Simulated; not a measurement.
# LaNiC2 under changes of volume

One of the cells (13.876 Å³/atom); the others are scaled copies at fixed shape and fractional positions:

```
CELL_PARAMETERS angstrom
3.99680 0.00000 0.00000
0.00000 2.26940 3.05973
0.00000 -2.26940 3.05973
ATOMIC_POSITIONS crystal
La 0.00000 0.00054 0.00054
Ni 0.50000 0.61158 0.61158
C 0.50000 0.15180 0.45108
C 0.50000 0.45108 0.15180
```

The cell is a database's computed one.

- Program: an electronic-structure code
- Functional: RPBE
- Potentials or basis: built-in PAW
- Cutoff: 420 eV (not typed: the program's choice for these potentials)
- k mesh: 7 × 7 × 7
- Occupations: fermi-dirac, width 0.05 eV
- Spin: collinear spin, ferromagnetic start
- Starting moments: [0.0, 1.0, 0.0, 0.0] μB

```tsv
volume (Å³/atom)	energy over the lowest point (meV/atom)	pressure (GPa)	largest force (eV/Å)
13.044	?	?	?
13.321	34.87	12.1	0.928
13.599	17.28	8.3	0.577
13.876	6.00	4.8	0.248
14.154	0.43	1.7	0.065
14.431	0.00	-1.1	0.356
14.709	4.23	-3.7	0.632
```

Q: What does the run at 13.044 Å³/atom give?

A: Energy over the lowest point 59.45 meV/atom; pressure 16.4 GPa; largest force 1.300 eV/Å.

Worked out: A Birch-Murnaghan fit of order 3 (a polynomial in V^(-2/3)) to the other rows has its minimum at 14.32 Å³/atom with B0 = V·E''(V) = 145 GPa and B' = 4.2 at fixed shape and positions, which overstates the stiffness. It gives 59.38 meV/atom at 13.044 Å³/atom, against the run's 59.45, and -dE/dV = 16.3 GPa, against 16.4.

Energies are extrapolated to zero smearing.

Caveats: the PAW data sets come from PBE, with cores solved anew for the run's functional, which leaves a small shift of forces and pressure; the starting moments weren't kept; forces of over 1 eV/Å show positions far from the minimum, so gaps and moduli don't describe the material at rest (some runs).

Timing: 7 timed runs behind this (RPBE single point; inputs of 4 atoms) took 11 to 13 s of wall time each (median 11 s), on 2 threads of AMD EPYC 7B13 (Zen 3). Launch command: `dft run input.yaml --threads 2 --pin off --max-ram 5120MiB --backend cpu --events-out ev --progress --plain --runs-dir out`. The hosts were shared, so the times are rough. The program was a development build.
